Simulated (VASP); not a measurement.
## TlBiTe2 under changes of volume

One of the cells (34.870 Å³/atom); the others are scaled copies at fixed shape and fractional positions:

```
Bi Tl Te
1.0
     2.27832    1.31539    7.75691
    -2.27832    1.31539    7.75691
     0.00000   -2.63078    7.75691
Bi Tl Te
1 1 2
Cartesian
  0.0000 0.0000 11.6354
  0.0000 0.0000 0.0000
  0.0000 0.0000 5.8177
  0.0000 0.0000 17.4531
```

```yaml
Program: VASP 6.6.1
Functional: PBEsol
Potentials_or_basis: VASP PAW PBE potentials, release 64 (Bi_d, Tl_d, Te)
Cutoff: 520 eV
k_mesh: 7 × 7 × 7
Occupations: fermi-dirac, width 0.05 eV
Spin: no spin polarisation
```

| volume (Å³/atom) | energy over the lowest point (meV/atom) | pressure (GPa) | gap on the mesh (eV) | largest force (eV/Å) |
| --- | --- | --- | --- | --- |
| 32.135 | ? | ? | ? | ? |
| 32.819 | 0.00 | -0.1 | 0.17 | 0.707 |
| 33.502 | 2.13 | -1.0 | 0.22 | 0.754 |
| 34.870 | 16.71 | -2.5 | 0.32 | 0.835 |
| 35.553 | 28.41 | -3.1 | 0.36 | 0.870 |
| 36.237 | 42.60 | -3.6 | 0.39 | 0.902 |

Problem. What does the run at 32.135 Å³/atom give?

Solution. Energy over the lowest point 1.90 meV/atom; pressure 0.9 GPa; gap on the mesh 0.11 eV; largest force 0.656 eV/Å.

Worked out: A Birch-Murnaghan fit of order 3 (a polynomial in V^(-2/3)) to the other rows has its minimum at 32.79 Å³/atom, just outside them, with B0 = V·E''(V) = 46 GPa and B' = 4.7 at fixed shape and positions, which overstates the stiffness. It gives 1.91 meV/atom at 32.135 Å³/atom, against the run's 1.90, and -dE/dV = 1.0 GPa, against 0.9. A parabola through the other rows of the gap, of slope 3.1 eV per unit of ln V there, extrapolates to 0.11 eV, against the run's 0.11.

Energies are extrapolated to zero smearing.

Caveats: the PAW data sets were made with another functional, which shifts forces and pressure a little; spin-orbit coupling is left out, which as a rule narrows the gap of such compounds by several tenths of an eV; an odd mesh through Γ misses points on the zone boundary, where band edges often lie; the cell's inner coordinates are idealised or old, which leaves forces on the atoms.

Timing: 6 timed runs behind this (PBEsol equation of state; inputs of 4 atoms) took 2.3 to 3.5 min of wall time each (median 2.8 min), on one MPI rank of Intel Xeon 6975P-C (Granite Rapids). Launch command: `mpirun -np 1 vasp_std > vasp.out`. The hosts were shared with other jobs.
